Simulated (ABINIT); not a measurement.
# Ag (Im-3m) in ABINIT: notebook, part 2 of 2

ABINIT 10.8.3 (patched build). The steps go on from the part before.

### Step 5. Equation of state, AM05

File run.abi:

```
ndtset 7
getwfk -1
scalecart1 3*0.9795861087
scalecart2 3*0.9864848297
scalecart3 3*0.9932883884
scalecart4 3*1.0000000000
scalecart5 3*1.0066227096
scalecart6 3*1.0131594038
scalecart7 3*1.0196128224

pp_dirpath "./"
pseudos "Ag.GGA_PBE-JTH.xml"

acell 5.4191238562 5.4191238562 5.4191238562
rprim
    -0.5773502692     0.5773502692     0.5773502692
     0.5773502692    -0.5773502692     0.5773502692
     0.5773502692     0.5773502692    -0.5773502692
ntypat 1
znucl 47
natom 1
typat 1
xred
     0.0000000000     0.0000000000     0.0000000000

ecut 20.0
pawecutdg 40.0
pawxcdev 0

kptopt 1
ngkpt 11 11 11
nshiftk 1
shiftk 0.0 0.0 0.0

ixc -120135

nband 10
occopt 3
tsmear 0.00183747

nstep 100
tolvrs 1.0e-9

iomode 3
prtwf 1
prtden 0
prteig 0
prtebands 0
enunit 1
```

Potentials or basis: JTH PAW PBE v2.0.

On the command line:

```sh
$ abinit run.abi > log 2>&1
```

run.abo:

```text
.Version 10.8.3 of ABINIT
 DATASET    1 : space group Im -3 m (#229); Bravais cI (body-center cubic)
================================================================================
 Values of the parameters that define the memory need for DATASET  1.
     intxc =       0    ionmov =       0      iscf =      17    lmnmax =      18
     lnmax =       6     mgfft =      24  mpssoang =       3    mqgrid =    3001
     natom =       1  nloc_mem =       2    nspden =       1   nspinor =       1
    nsppol =       1      nsym =      48    n1xccc =       1    ntypat =       1
    occopt =       3   xclevel =       2
       mpw =         499          nfft =       13824          nkpt =          56
 PAW method is used; the additional fine FFT grid is defined by:
   mgfftf=        32    nfftf =     32768
================================================================================
================================================================================
[... 71 lines left out ...]
 DATASET    7 : space group Im -3 m (#229); Bravais cI (body-center cubic)
================================================================================
 Values of the parameters that define the memory need for DATASET  7.
     intxc =       0    ionmov =       0      iscf =      17    lmnmax =      18
     lnmax =       6     mgfft =      24  mpssoang =       3    mqgrid =    3001
     natom =       1  nloc_mem =       2    nspden =       1   nspinor =       1
    nsppol =       1      nsym =      48    n1xccc =       1    ntypat =       1
    occopt =       3   xclevel =       2
       mpw =         571          nfft =       13824          nkpt =          56
 PAW method is used; the additional fine FFT grid is defined by:
   mgfftf=        32    nfftf =     32768
================================================================================
================================================================================

--------------------------------------------------------------------------------
------------- Echo of variables that govern the present computation ------------
--------------------------------------------------------------------------------
 -outvars: echo values of preprocessed input variables --------
            acell      5.4191238562E+00  5.4191238562E+00  5.4191238562E+00 Bohr
              amu      1.07868200E+02
             ecut      2.00000000E+01 Hartree
           enunit           1
           getwfk          -1
                       outvar_i_n : Printing only first  50 k-points.
              ixc     -120135
           jdtset        1    2    3    4    5    6    7
                       outvar_i_n : Printing only first  50 k-points.
         kptrlatt       11    0    0      0   11    0      0    0   11
          kptrlen1     5.83934830E+01
          kptrlen2     5.88047182E+01
          kptrlen3     5.92102808E+01
          kptrlen4     5.96103624E+01
          kptrlen5     6.00051445E+01
          kptrlen6     6.03947992E+01
          kptrlen7     6.07794899E+01
            natom           1
            nband          10
           ndtset           7
            ngfft          24      24      24
          ngfftdg          32      32      32
             nkpt          56
            nstep         100
             nsym          48
           ntypat           1
                       prtocc : prtvol=0, do not print more k-points.
           occopt           3
        pawecutdg      4.00000000E+01 Hartree
         pawxcdev           0
           prtden           0
        prtebands           0
           prteig           0
            rprim1    -5.6556430356E-01  5.6556430356E-01  5.6556430356E-01
                       5.6556430356E-01 -5.6556430356E-01  5.6556430356E-01
                       5.6556430356E-01  5.6556430356E-01 -5.6556430356E-01
            rprim2    -5.6954728199E-01  5.6954728199E-01  5.6954728199E-01
                       5.6954728199E-01 -5.6954728199E-01  5.6954728199E-01
                       5.6954728199E-01  5.6954728199E-01 -5.6954728199E-01
            rprim3    -5.7347531844E-01  5.7347531844E-01  5.7347531844E-01
                       5.7347531844E-01 -5.7347531844E-01  5.7347531844E-01
                       5.7347531844E-01  5.7347531844E-01 -5.7347531844E-01
            rprim4    -5.7735026920E-01  5.7735026920E-01  5.7735026920E-01
                       5.7735026920E-01 -5.7735026920E-01  5.7735026920E-01
                       5.7735026920E-01  5.7735026920E-01 -5.7735026920E-01
            rprim5    -5.8117389237E-01  5.8117389237E-01  5.8117389237E-01
                       5.8117389237E-01 -5.8117389237E-01  5.8117389237E-01
                       5.8117389237E-01  5.8117389237E-01 -5.8117389237E-01
            rprim6    -5.8494785453E-01  5.8494785453E-01  5.8494785453E-01
                       5.8494785453E-01 -5.8494785453E-01  5.8494785453E-01
                       5.8494785453E-01  5.8494785453E-01 -5.8494785453E-01
            rprim7    -5.8867373749E-01  5.8867373749E-01  5.8867373749E-01
                       5.8867373749E-01 -5.8867373749E-01  5.8867373749E-01
                       5.8867373749E-01  5.8867373749E-01 -5.8867373749E-01
          spgroup         229
           tolvrs      1.00000000E-09
           tsmear      1.83747000E-03 Hartree
            typat      1
           useylm           1
                       outvars : Printing only first  50 k-points.
            znucl       47.00000

================================================================================

 chkinp: Checking input parameters for consistency, jdtset=   1.

 chkinp: Checking input parameters for consistency, jdtset=   2.
[... 42 lines left out ...]
 getcut: wavevector=  0.0000  0.0000  0.0000  ngfft=  32  32  32
         ecut(hartree)=     40.000   => boxcut(ratio)=   2.11937

--- Pseudopotential description ------------------------------------------------
- pspini: atom type   1  psp file is ./Ag.GGA_PBE-JTH.xml
 Pseudopotential format is: paw10
 basis_size (lnmax)=  6 (lmn_size= 18), orbitals=   0   0   1   1   2   2
 Spheres core radius: rc_sph= 2.51516130
 Shapefunction is BESSEL type: shapef(r,l)=aa(1,l)*jl(q(1,l)*r)+aa(2,l)*jl(q(2,l)*r)
 Radius for shape functions =  2.20290272
 Compensation charge density is not taken into account in XC energy/potential

   4.44827459E+02                                ecore*ucvol(ha*bohr**3)
--------------------------------------------------------------------------------

================================================================================

--- !BeginCycle
iteration_state: {dtset: 1, }
solver: {iscf: 17, nstep: 100, nline: 4, wfoptalg: 10, }
tolerances: {tolvrs: 1.00E-09, }
...
[... 1131 lines left out ...]
-Cartesian components of stress tensor (GPa)         [Pressure= -1.0158E+01 GPa]
- sigma(1 1)=  1.01584608E+01  sigma(3 2)=  0.00000000E+00
- sigma(2 2)=  1.01584608E+01  sigma(3 1)=  0.00000000E+00
- sigma(3 3)=  1.01584608E+01  sigma(2 1)=  0.00000000E+00

== END DATASET(S) ==============================================================
================================================================================

 -outvars: echo values of variables after computation  --------
            acell      5.4191238562E+00  5.4191238562E+00  5.4191238562E+00 Bohr
           etotal1    -3.8225703401E+01
           etotal2    -3.8225498545E+01
           etotal3    -3.8225135878E+01
           etotal4    -3.8224636247E+01
           etotal5    -3.8224019554E+01
           etotal6    -3.8223301794E+01
           etotal7    -3.8222497594E+01
            fcart1    -0.0000000000E+00 -0.0000000000E+00 -0.0000000000E+00
            fcart2    -0.0000000000E+00 -0.0000000000E+00 -0.0000000000E+00
            fcart3    -0.0000000000E+00 -0.0000000000E+00 -0.0000000000E+00
            fcart4    -0.0000000000E+00 -0.0000000000E+00 -0.0000000000E+00
            fcart5    -0.0000000000E+00 -0.0000000000E+00 -0.0000000000E+00
            fcart6    -0.0000000000E+00 -0.0000000000E+00 -0.0000000000E+00
            fcart7    -0.0000000000E+00 -0.0000000000E+00 -0.0000000000E+00
            rprim1    -5.6556430356E-01  5.6556430356E-01  5.6556430356E-01
                       5.6556430356E-01 -5.6556430356E-01  5.6556430356E-01
                       5.6556430356E-01  5.6556430356E-01 -5.6556430356E-01
[... 17 lines left out ...]
                       5.8867373749E-01  5.8867373749E-01 -5.8867373749E-01
           strten1     4.9752312559E-05  4.9752312559E-05  4.9752312559E-05
                       0.0000000000E+00  0.0000000000E+00  0.0000000000E+00
           strten2     1.1895277954E-04  1.1895277954E-04  1.1895277954E-04
                       0.0000000000E+00  0.0000000000E+00  0.0000000000E+00
           strten3     1.7881758955E-04  1.7881758955E-04  1.7881758955E-04
                       0.0000000000E+00  0.0000000000E+00  0.0000000000E+00
           strten4     2.3043223783E-04  2.3043223783E-04  2.3043223783E-04
                       0.0000000000E+00  0.0000000000E+00  0.0000000000E+00
           strten5     2.7481507237E-04  2.7481507237E-04  2.7481507237E-04
                       0.0000000000E+00  0.0000000000E+00  0.0000000000E+00
           strten6     3.1285956770E-04  3.1285956770E-04  3.1285956770E-04
                       0.0000000000E+00  0.0000000000E+00  0.0000000000E+00
           strten7     3.4527906447E-04  3.4527906447E-04  3.4527906447E-04
                       0.0000000000E+00  0.0000000000E+00  0.0000000000E+00
 Calculation completed.
```

Results:

- Equilibrium volume: 16.84 Å³/atom (rough: see the caveat)
- Bulk modulus: 111 GPa (rough)

Energy against volume, from the lowest point:
| volume (Å³/atom) | energy (meV/atom) |
| --- | --- |
| 17.065 | 0.00 |
| 17.428 | 5.57 |
| 17.791 | 15.44 |
| 18.154 | 29.04 |
| 18.517 | 45.82 |
| 18.880 | 65.35 |
| 19.243 | 87.23 |

Caveat: pressures at fixed basis lie under the slope of the energies; the minimum lies near or beyond the end of the volumes run; the PAW data sets were made with another functional, which shifts forces and pressure a little.
